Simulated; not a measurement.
Levels of theory for SrLaGaO4 (I4mm)

All numbers come from a PAW code. The values are computed, non-magnetic, and not measurements.

Structure: SrLaGaO4 (I4mm) from a database structure, at its r2SCAN minimum. Around Sr lie 9 O at 2.43–2.74 Å; around La lie 9 O at 2.39–2.74 Å; around Ga lie 6 O at 1.93–2.16 Å; around O lie 2 Ga at 1.93 Å and 2 La at 2.58 Å and 2 Sr at 2.67 Å; around O lie 1 Ga at 2.16 Å and 1 Sr at 2.43 Å and 4 La at 2.74 Å; around O lie 1 Ga at 2.03 Å and 1 La at 2.39 Å and 4 Sr at 2.74 Å.

Space group I4mm (No. 107). a = 3.849 Å, b = 3.849 Å, c = 12.573 Å, α = 90.00°, β = 90.00°, γ = 90.00°
```csv
atom,site,symmetry,x,y,z
Sr,2a,4mm,0.5000,0.5000,0.1419
La,2a,4mm,0.0000,0.0000,0.3583
Ga,2a,4mm,0.0000,0.0000,0.0066
O,4b,2mm.,0.0000,0.5000,0.4950
O,2a,4mm,0.5000,0.5000,0.3351
O,2a,4mm,0.0000,0.0000,0.1681
```

Band edges at fixed r2SCAN geometry:
```tsv
level	k mesh	gap (eV)	kind	edges	least direct gap (eV)
LDA	10×10×10	3.18	indirect	S₀–Γ (0.54) → M	3.42
PBE	10×10×10	3.30	indirect	S₀–Γ (0.50) → M	3.53
PBE+SOC	10×10×10	3.28	indirect	S₀–Γ (0.54) → M	3.48
r2SCAN	10×10×10	3.75	indirect	S₀–Γ (0.54) → M	3.98
HSE06	6×6×6	4.78	indirect	S₀–Γ (0.54) → M	5.03
DDH-PBE0	6×6×6	5.25	indirect	S₀–Γ (0.54) → M	5.49
PBE0	6×6×6	5.52	indirect	S₀–Γ (0.54) → M	5.77
```
PBE: smearing of 0.02 eV; the others have fixed occupations.
Wave cutoffs: 420 eV, 500 eV (r2SCAN).
Points off the special ones are mesh points or PBE's searched band edges, reused at the other levels. Set aside, since their points miss a band edge that the other levels read or their mesh is too coarse: LC-ωPBE.

With HSE06 the valence top lies at S₀–Γ (0.54 of the way from S₀) and the conduction bottom at M, 4.78 eV higher; the smallest vertical gap, at M, is 5.03 eV. Spin-orbit coupling changes the PBE gap by -0.03 eV, to 3.28 eV.

r2SCAN covers 30 % of the step from PBE to HSE06. For gaps to 0.1 eV, spin-orbit coupling (up to 0.05 eV here) is at the margin. All these functionals give a gap of the same kind, indirect.

PBE (ground state on 8×8×8): The electronic dielectric tensor ε∞ is 4.51 along x and y, 4.67 along z. Born charges, averaged over directions: Sr +2.53, La +4.09, Ga +3.32, O -2.55 to -2.44 e.

Only the levels marked +SOC include spin-orbit coupling.

Run times: 10 timed runs behind this (inputs of 7 atoms) took 18 s to 5.9 min of wall time each (median 1.9 min), on 2 threads of AMD EPYC 7R13 (Zen 3), plus one NVIDIA H100 GPU for 4 of the runs. For example: LDA single point, 18 s on 2 threads; PBE band structure, 22 s on 2 threads; r2SCAN single point, 37 s on 2 threads; PBE0 single point, 2.3 min on one NVIDIA H100 GPU, with 2 threads; r2SCAN relaxation, 2.5 min on 2 threads; HSE06 single point, 3.9 min on one NVIDIA H100 GPU, with 2 threads. Each time covers all that its run computed. The hosts were shared with other jobs. The program was a development build.
